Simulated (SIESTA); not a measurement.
Crystal: HfS2.

```xyz
3
Lattice="3.6397 0.0000 0.0000 -1.8198 3.1520 0.0000 0.0000 0.0000 6.0556" Properties=species:S:1:pos:R:3 pbc="T T T"
Hf    0.0000    0.0000    0.0000
S     0.0000    2.1014    1.4294
S     1.8198    1.0507    4.6262
```

The cell is a database's computed one.

| Property | Result |
| --- | --- |
| Program | SIESTA 5.4.2 |
| Task | relaxation of cell and atoms |
| Functional | LDA |
| Potentials or basis | PseudoDojo 0.4 standard (LDA files) |
| Basis | TZP (energy shift 0.002 Ry) |
| Grid cutoff | 800 Ry |
| Energy shift | 0.002 Ry |
| k mesh | 6 × 6 × 4 |
| Occupations | fermi-dirac, width 0.05 eV |
| Spin | no spin polarisation |

At the start: pressure -4.0 GPa; volume 23.16 Å³/atom.

**Question.** How do energy, volume and symmetry change on relaxing?

**Answer.** Over 14 steps the energy falls by 30.3 meV/atom and the volume is 20.47 Å³/atom (-11.6 %); space group P-3m1 (No. 164, to 0.05 Å).

The path:
| step | energy change (eV) | largest force (eV/Å) | pressure (GPa) | volume (Å³) |
| --- | --- | --- | --- | --- |
| 1 | 0.0000 | 0.1153 | -4.04 | 69.47 |
| 2 | -0.0078 | 0.0353 | -3.49 | 69.17 |
| 3 | -0.0247 | 0.1546 | -2.06 | 68.27 |
| 4 | -0.0566 | 0.0799 | -1.53 | 65.84 |
| 5 | -0.0475 | 0.4409 | 2.06 | 64.48 |
| 6 | -0.0171 | 0.5004 | -4.96 | 67.59 |
| 7 | 0.0050 | 0.5732 | -5.63 | 68.55 |
| 8 | 0.3535 | 0.4236 | 11.78 | 52.05 |
| 9 | -0.0760 | 0.0324 | -0.68 | 64.07 |
| 10 | -0.0849 | 0.0305 | -0.48 | 63.05 |
| 11 | -0.0901 | 0.0179 | -0.20 | 62.02 |
| 12 | -0.0908 | 0.0078 | -0.09 | 61.67 |
| 13 | -0.0909 | 0.0005 | -0.04 | 61.50 |
| 14 | -0.0909 | 0.0007 | 0.00 | 61.42 |

Final structure:
```xyz
3
Lattice="3.5505 0.0000 0.0000 -1.7752 3.0748 0.0000 0.0000 0.0000 5.6258" Properties=species:S:1:pos:R:3 pbc="T T T"
Hf    0.0000    0.0000    0.0000
S     0.0000    2.0499    1.4549
S     1.7752    1.0249    4.1710
```

Caveat: semicore shells carry a single zeta, which can move pressures by several GPa and volumes by a few percent; the basis of atomic orbitals isn't converged, which shifts pressures, moduli and gaps.

Cost: the LDA cell relaxation behind this (3 atoms in its input) took 11 min of wall time on one thread of Arm Neoverse V2. Launch command: `siesta < HfS2.fdf > HfS2.out 2>&1`. The host was shared with other jobs, which can slow a run.
